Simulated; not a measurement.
Mg on an In site in In2O3, calculated

Computed with a plane-wave PAW code (scalar-relativistic, PAW set soft_2): PBE, collinear spin where a state has unpaired electrons to hold, 420 eV cutoff, k-mesh 2×2×2 shifted by half a step.

The relaxed host crystal (Kohn–Sham gap 0.96 eV over the whole zone):

```
In O
1.0
     2.78762    1.60943    4.91903
    -2.78762    1.60943    4.91903
     0.00000   -3.21886    4.91903
In O
4 6
Direct
  0.64280 0.64280 0.64280
  0.85720 0.85720 0.85720
  0.35720 0.35720 0.35720
  0.14280 0.14280 0.14280
  0.04657 0.75000 0.45343
  0.75000 0.45343 0.04657
  0.45343 0.04657 0.75000
  0.95343 0.25000 0.54657
  0.54657 0.95343 0.25000
  0.25000 0.54657 0.95343
```

Supercell of 40 atoms, rows of the matrix [[-1,1,1],[1,-1,1],[1,1,-1]] times the cell vectors; Mg on an In site at (0.643, 0.643, 0.643) in fractions of the cell above. Atoms are relaxed at the host's cell; charged cells sit in a uniform background.

Distances from the Mg atom (Å), by shell of the perfect crystal:

```csv
shell,perfect crystal,charge 0,charge -1
3 O,2.16,2.11,2.12
3 O,2.29,2.25,2.25
1 In,3.16,3.08,3.08
3 In,3.30,3.24,3.23
```

```csv
charge,moment of the cell (μB),moment on Mg (μB),gap of the cell on the mesh (eV),carriers
0,0.97,0.00,0.05,in a band of the host or near its edge
-1,0.00,0.00,2.41,none in the bands
```

On this mesh the host's own supercell has a gap of 2.39 eV.

**Question.** What do these numbers say about the valence and the carriers?

**Answer.** At charge 0 a carrier lies in a band of the host or at its edge (levels aligned by the semicore states), so it isn't shown to be bound to the defect (semilocal functionals spread carriers too far and can miss a bound one), and no level is taken from that state.

**Question.** Which charge does the defect take as the Fermi level crosses the gap?

**Answer.** No transition between neighbouring charges can be given. Lowest charge for a Fermi level at mid gap: -1, at the conduction band bottom: -1 (among the charges 0, -1). With the Fermi level at the valence band top the state -1 costs -0.05 eV, and -0.53 eV with the Fermi level at mid gap, which lies 0.48 eV above the valence band top; atoms are taken from and to the elements' standard states, where compounds of them would form first, so a negative cost isn't reached.

No formation energy is given for the neutral state, since the neutral cell holds a carrier in a band.

Caveats: semilocal functionals make gaps too small, which shifts levels too; small supercell, so energies and levels can be off by tenths of an eV; the atoms kept the symmetry of the start, so a distorted state could lie lower.

Run times: 6 of the runs behind this needed 2.4 s to 2.1 min of wall time each (median 16 s), on 8 threads of Arm Neoverse V2. For example: PBE single point (40 atoms), 2.4 s; PBE cell relaxation (10 atoms), 14 s; PBE relaxation (2 runs, 40 atoms), 17 to 71 s each; PBE phonon run, 2.1 min. Launch command: `dft run input.yaml --threads 8 --pin off --max-ram 16384MiB --backend cpu --events-out ev --progress --plain --runs-dir out`. This isn't a like-for-like benchmark. The machines were shared with other jobs. The program was a development build.
